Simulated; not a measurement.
Ag2O (started from an entry of an open crystallographic database), relaxed with r2SCAN in a PAW code. The symmetry is Pn-3m (No. 224, cubic); conventional cell a = 4.756 Å, 17.93 Å³ an atom. Around Ag lie 2 O at 2.06 Å; around O lie 4 Ag at 2.06 Å.

The axes x, y and z are those of this cell:
```yaml
crystal:
  lattice:
    - [4.75612, 0.00000, 0.00000]
    - [0.00000, 4.75612, 0.00000]
    - [0.00000, 0.00000, 4.75612]
  atoms:
    - { symbol: Ag, position: [0.25000, 0.25000, 0.25000] }
    - { symbol: Ag, position: [0.25000, 0.75000, 0.75000] }
    - { symbol: Ag, position: [0.75000, 0.75000, 0.25000] }
    - { symbol: Ag, position: [0.75000, 0.25000, 0.75000] }
    - { symbol: O, position: [0.00000, 0.00000, 0.00000] }
    - { symbol: O, position: [0.50000, 0.50000, 0.50000] }
```

Unstrained: With HSE06 the gap is 1.142 eV and direct, at Γ. Meshes: HSE06 4×4×4. Strains are changes of length per length. After each strain the atoms were relaxed again with r2SCAN within the symmetry that the strain leaves, so tilts or polar shifts that break it weren't tested; points keep the names that they have in the unstrained zone. Calculated for a static, non-magnetic cell.

Question: Estimate what uniaxial +3.71 % along x, other directions held does to the gap.

Answer: HSE06: the gap goes from 1.142 to 1.051 eV (-0.091 eV); with HSE06 the top three valence levels at Γ, degenerate before, become 2+1 from the top over 102 meV.

Question: Apply biaxial +5.31 % in x and y, z held. How far does the gap move, against the unstrained cell?

Answer: HSE06: the gap goes from 1.142 to 0.921 eV (-0.221 eV); with HSE06 the top three valence levels at Γ, degenerate before, become 1+2 from the top over 119 meV.

Question: Estimate what epitaxial -0.97 % in the xy plane, free normal strain +1.92 % does to the gap.

Answer: HSE06: the gap goes from 1.142 to 1.115 eV (-0.027 eV); with HSE06 the top three valence levels at Γ, degenerate before, become 2+1 from the top over 82 meV.

Spin-orbit coupling is left out.

The meshes of the hybrids are coarse, so their gaps aren't converged to the digits shown.

The splittings at Γ are without spin-orbit coupling, which regroups them where it is of like size or larger.

Cost: 4 timed runs behind this (HSE06 single point; inputs of 6 atoms) took 70 to 91 s of wall time each, on 4 threads of AMD EPYC 7R43 (Zen 3). Launch command: `dft run input.yaml --threads 4 --pin off --max-ram 4608MiB --backend cpu --events-out ev --progress --plain --runs-dir out`. The hosts were shared, and the program was a development build.
